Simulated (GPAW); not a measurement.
# InAs (F-43m) in GPAW: further runs, part 2 of 2

GPAW 26.7.0. The steps go on from the part before.

### 3 Equation of state, PW91

run.py reads:

```python
import spglib
from ase import Atoms
from ase.eos import EquationOfState
from ase.io import Trajectory, read
from ase.units import GPa
from gpaw import GPAW, PW, setup_paths

setup_paths.insert(0, '.')

atoms = read('InAs.cif')
cell, positions, numbers = spglib.find_primitive(
    (atoms.cell[:], atoms.get_scaled_positions(), atoms.numbers), symprec=1e-4)
atoms = Atoms(numbers, cell=cell, scaled_positions=positions, pbc=True)

traj = Trajectory('eos.traj', 'w')
volumes, energies = [], []
for x in [0.94, 0.96, 0.98, 1.0, 1.02, 1.04, 1.06]:
    a = atoms.copy()
    a.set_cell(atoms.cell * x**(1 / 3), scale_atoms=True)
    calc = GPAW(mode=PW(600),
                xc='GGA_X_PW91+GGA_C_PW91',
                kpts={'size': (6, 6, 6), 'gamma': True},
                occupations={'name': 'fermi-dirac', 'width': 0.05},
                nbands=18,
                convergence={'density': 1e-05, 'energy': 1e-05},
                maxiter=150,
                txt=f'eos-{x:.2f}.txt')
    a.calc = calc
    energies.append(a.get_potential_energy(force_consistent=True))
    volumes.append(a.get_volume())
    p = -a.get_stress()[:3].mean() / GPa
    calc.write(f'eos-{x:.2f}.gpw')
    traj.write(a)
    print(f'{x:.2f} {volumes[-1]:10.4f} A^3 {energies[-1]:14.6f} eV {p:9.3f} GPa', flush=True)

v0, e0, B = EquationOfState(volumes, energies, eos='birchmurnaghan').fit()
print(f'V0 = {v0:.4f} A^3, E0 = {e0:.6f} eV, B0 = {B / GPa:.2f} GPa')
```

InAs.cif reads:

```cif
data_InAs
_cell_length_a 6.03600000
_cell_length_b 6.03600000
_cell_length_c 6.03600000
_cell_angle_alpha 90.00000000
_cell_angle_beta 90.00000000
_cell_angle_gamma 90.00000000
_space_group_name_H-M_alt 'F-43m'
_space_group_name_Hall 'F -4 2 3'
_space_group_IT_number 216
loop_
_space_group_symop_operation_xyz
'x,y,z'
'y,-x,-z'
'-x,-y,z'
'-y,x,-z'
'x,-y,-z'
'y,x,z'
'-x,y,-z'
'-y,-x,z'
'z,x,y'
'-z,y,-x'
'z,-x,-y'
'-z,-y,x'
'-z,x,-y'
'z,y,x'
'-z,-x,y'
'z,-y,-x'
'y,z,x'
'-x,-z,y'
'-y,z,-x'
'x,-z,-y'
'-y,-z,x'
'x,z,y'
'y,-z,-x'
'-x,z,-y'
'x,y+1/2,z+1/2'
'y,-x+1/2,-z+1/2'
'-x,-y+1/2,z+1/2'
'-y,x+1/2,-z+1/2'
'x,-y+1/2,-z+1/2'
'y,x+1/2,z+1/2'
'-x,y+1/2,-z+1/2'
'-y,-x+1/2,z+1/2'
'z,x+1/2,y+1/2'
'-z,y+1/2,-x+1/2'
'z,-x+1/2,-y+1/2'
'-z,-y+1/2,x+1/2'
'-z,x+1/2,-y+1/2'
'z,y+1/2,x+1/2'
'-z,-x+1/2,y+1/2'
'z,-y+1/2,-x+1/2'
'y,z+1/2,x+1/2'
'-x,-z+1/2,y+1/2'
'-y,z+1/2,-x+1/2'
'x,-z+1/2,-y+1/2'
'-y,-z+1/2,x+1/2'
'x,z+1/2,y+1/2'
'y,-z+1/2,-x+1/2'
'-x,z+1/2,-y+1/2'
'x+1/2,y,z+1/2'
'y+1/2,-x,-z+1/2'
'-x+1/2,-y,z+1/2'
'-y+1/2,x,-z+1/2'
'x+1/2,-y,-z+1/2'
'y+1/2,x,z+1/2'
'-x+1/2,y,-z+1/2'
'-y+1/2,-x,z+1/2'
'z+1/2,x,y+1/2'
'-z+1/2,y,-x+1/2'
'z+1/2,-x,-y+1/2'
'-z+1/2,-y,x+1/2'
'-z+1/2,x,-y+1/2'
'z+1/2,y,x+1/2'
'-z+1/2,-x,y+1/2'
'z+1/2,-y,-x+1/2'
'y+1/2,z,x+1/2'
'-x+1/2,-z,y+1/2'
'-y+1/2,z,-x+1/2'
'x+1/2,-z,-y+1/2'
'-y+1/2,-z,x+1/2'
'x+1/2,z,y+1/2'
'y+1/2,-z,-x+1/2'
'-x+1/2,z,-y+1/2'
'x+1/2,y+1/2,z'
'y+1/2,-x+1/2,-z'
'-x+1/2,-y+1/2,z'
'-y+1/2,x+1/2,-z'
'x+1/2,-y+1/2,-z'
'y+1/2,x+1/2,z'
'-x+1/2,y+1/2,-z'
'-y+1/2,-x+1/2,z'
'z+1/2,x+1/2,y'
'-z+1/2,y+1/2,-x'
'z+1/2,-x+1/2,-y'
'-z+1/2,-y+1/2,x'
'-z+1/2,x+1/2,-y'
'z+1/2,y+1/2,x'
'-z+1/2,-x+1/2,y'
'z+1/2,-y+1/2,-x'
'y+1/2,z+1/2,x'
'-x+1/2,-z+1/2,y'
'-y+1/2,z+1/2,-x'
'x+1/2,-z+1/2,-y'
'-y+1/2,-z+1/2,x'
'x+1/2,z+1/2,y'
'y+1/2,-z+1/2,-x'
'-x+1/2,z+1/2,-y'
loop_
_atom_site_label
_atom_site_type_symbol
_atom_site_symmetry_multiplicity
_atom_site_Wyckoff_symbol
_atom_site_fract_x
_atom_site_fract_y
_atom_site_fract_z
_atom_site_occupancy
In1 In 4 a 0.0000000000 0.0000000000 0.0000000000 1
As1 As 4 c 0.2500000000 0.2500000000 0.2500000000 1
```

Potentials or basis: PAW data sets generated in the run's folder for this functional, pw.

Run with:

```console
> gpaw-setup -f GGA_X_PW91+GGA_C_PW91 As In
> OMP_NUM_THREADS=1 python run.py
```

The log of the run:

```text
__  _  _
 | _ |_)|_||  |
 |__||  | ||/\| - 26.7.0

Input parameters:
  mode=PW(ecut=600.0),
  convergence={'density': 1e-05, 'energy': 1e-05},
  kpts=MonkhorstPack(size=(6, 6, 6), gamma=True),
  maxiter=150,
  nbands=18,
  occupations=Occupations(name='fermi-dirac', width=0.05),
  xc=XC(name='GGA_X_PW91+GGA_C_PW91')

Diagonalizing LCAO Hamiltonian
Converting LCAO to pw mode

           As

       In

Atoms  # Å, Bohr magnetons
|   | symbol |        x |        y |        z |    initial magnetic moments |
|---|--------|----------|----------|----------|-----------------------------|
| 0 |     In | 0.000000 | 0.000000 | 0.000000 | ( 0.0000,  0.0000,  0.0000) |
| 1 |     As | 1.478195 | 1.478195 | 1.478195 | ( 0.0000,  0.0000,  0.0000) |

Unit cell  # Å
| periodic |        x |        y |        z |  lengths |    angles |
|----------|----------|----------|----------|----------|-----------|
|      yes | 0.000000 | 2.956391 | 2.956391 | 4.180968 | 60.000000 |
|      yes | 2.956391 | 0.000000 | 2.956391 | 4.180968 | 60.000000 |
|      yes | 2.956391 | 2.956391 | 0.000000 | 4.180968 | 60.000000 |

Number of symmetries: 24
Symmetry operations  # r_c * U_cc + t_c -> r_c
|    | kind |            matrix            |
|----|------|------------------------------|
|  0 |  E   |  1, 0, 0,  0, 1, 0,  0, 0, 1 |
|  1 |  σ   |  1, 0, 0,  0, 0, 1,  0, 1, 0 |
|  2 |  σ   |  1, 0,-1,  0, 1,-1,  0, 0,-1 |
|  3 |  C3  |  1, 0,-1,  0, 0,-1,  0, 1,-1 |
|  4 |  C3  |  1,-1, 0,  0,-1, 1,  0,-1, 0 |
|  5 |  σ   |  1,-1, 0,  0,-1, 0,  0,-1, 1 |
|  6 |  σ   |  0, 1, 0,  1, 0, 0,  0, 0, 1 |
|  7 |  C3  |  0, 1, 0,  0, 0, 1,  1, 0, 0 |
[... 138 lines left out ...]

xc functional:
  name: GGA_X_PW91+GGA_C_PW91 with 2 nearest neighbor stencil

convergence criteria:
- Maximum integral of absolute [dens]ity change: 1e-05 electrons / valence electron
- Maximum [total energy] change in last 3 cyles: 1e-05 eV / valence electron
- Maximum integral of absolute [eigenst]ate change: 4e-08 eV^2 / valence electron
maximum number of iterations: 150

SCF iterations
|iter     | |      energy | eigst |  dens |
|---------|-|-------------|-------|-------|
|iter:   1| |   -8.047998 | -0.31 |       |
|iter:   2| |   -7.999341 | -2.36 | -1.17 |
|iter:   3| |   -7.805460 | -1.91 | -1.21 |
|iter:   4| |   -7.805955 | -3.31 | -1.80 |
|iter:   5| |   -7.806037 | -4.08 | -2.30 |
|iter:   6| |   -7.806064c| -5.67 | -3.15 |
|iter:   7| |   -7.806067c| -6.61 | -3.60 |
|iter:   8| |   -7.806067c| -8.24c| -4.64 |
|iter:   9| |   -7.806067c| -8.48c| -5.37c|

Converged in 9 steps
Energy contributions relative to reference atoms: (reference = -221515.874918)

Energy contributions:
  Kinetic:          33.323501
  Coulomb:         -29.878101
  Zero:              0.128587
  External:          0.000000
  Xc:              -11.379597
  Entropy:          -0.000915
  Spinorbit:         0.000000
  ----------------------------
  Free energy:      -7.806525
  Extrapolated:     -7.806067

dipole moment: (-23.153883, -23.153883, -23.153883)  # |e|*Ang

Fermi level: 5.617
Eigenvalues  # (at kpt = [0.000, 0.000, 0.000])
| band index |      eig [eV] | occ [0-2] |
|------------|---------------|-----------|
|          0 |        -8.954 |     2.000 |
|          1 |        -8.954 |     2.000 |
|          2 |        -8.954 |     2.000 |
|          3 |        -8.797 |     2.000 |
|          4 |        -8.797 |     2.000 |
|          5 |        -6.807 |     2.000 |
[... 10 lines left out ...]
|         16 |        16.119 |     0.000 |
|         17 |        16.119 |     0.000 |

Gap: 0.097 eV
Transition (v -> c):
  (s=0, k=0, n=8, [0.00, 0.00, 0.00]) -> (s=0, k=0, n=9, [0.00, 0.00, 0.00])
No difference between direct/indirect transitions

Stress tensor  # eV/Ang^3
|         x |         y |         z |
|-----------|-----------|-----------|
| -0.054023 |  0.000000 |  0.000000 |
|  0.000000 | -0.054023 |  0.000000 |
|  0.000000 |  0.000000 | -0.054023 |

# Writing to eos-0.94.gpw (mode='')
```

stdout:

```text
0.94    51.6792 A^3      -7.806525 eV     8.655 GPa
0.96    52.7787 A^3      -7.860122 eV     6.926 GPa
0.98    53.8783 A^3      -7.902423 eV     5.356 GPa
1.00    54.9778 A^3      -7.934399 eV     3.926 GPa
1.02    56.0774 A^3      -7.957099 eV     2.644 GPa
1.04    57.1770 A^3      -7.971428 eV     1.492 GPa
1.06    58.2765 A^3      -7.978268 eV     0.459 GPa
<dir> UserWarning: The minimum volume of your fit is not in your volumes.  You may not have a minimum in your dataset!
  warnings.warn(
V0 = 58.8181 A^3, E0 = -7.979056 eV, B0 = 50.56 GPa
```

eos-0.96.txt:

```text
SCF iterations
|iter     | |      energy | eigst |  dens |
|---------|-|-------------|-------|-------|
|iter:   1| |   -8.095060 | -0.32 |       |
|iter:   2| |   -8.047205 | -2.36 | -1.17 |
|iter:   3| |   -7.859015 | -1.92 | -1.21 |
|iter:   4| |   -7.859502 | -3.33 | -1.81 |
|iter:   5| |   -7.859563 | -4.12 | -2.33 |
[... 32 lines left out ...]
|          6 |         5.282 |     1.562 |
|          7 |         5.293 |     1.483 |
[... 8 lines left out ...]
|         16 |        15.850 |     0.000 |
|         17 |        15.850 |     0.000 |

No gap
No difference between direct/indirect transitions

Stress tensor  # eV/Ang^3
|         x |         y |         z |
|-----------|-----------|-----------|
| -0.043230 | -0.000000 | -0.000000 |
| -0.000000 | -0.043230 |  0.000000 |
| -0.000000 |  0.000000 | -0.043230 |

# Writing to eos-0.96.gpw (mode='')
```

What came out:

* Equilibrium volume: 29.41 Å³/atom (rough: see the caveat)
* Bulk modulus: 51 GPa (rough)

Energy against volume, from the lowest point:
```tsv
volume (Å³/atom)	energy (meV/atom)
25.840	85.87
26.389	59.07
26.939	37.92
27.489	21.93
28.039	10.58
28.588	3.42
29.138	0.00
```

Caveat: the minimum lies near or beyond the end of the volumes run.

### 4 Comparison with measurements

Step 2. A measured gap of InAs is 0.418 eV (direct; 4.2 K; a printed reference work, data compilation); the calculated 0.00 eV misses it by -0.42 eV. The value is that of PBE, without temperature or zero-point motion. Semilocal functionals fall short of measured gaps as a rule.
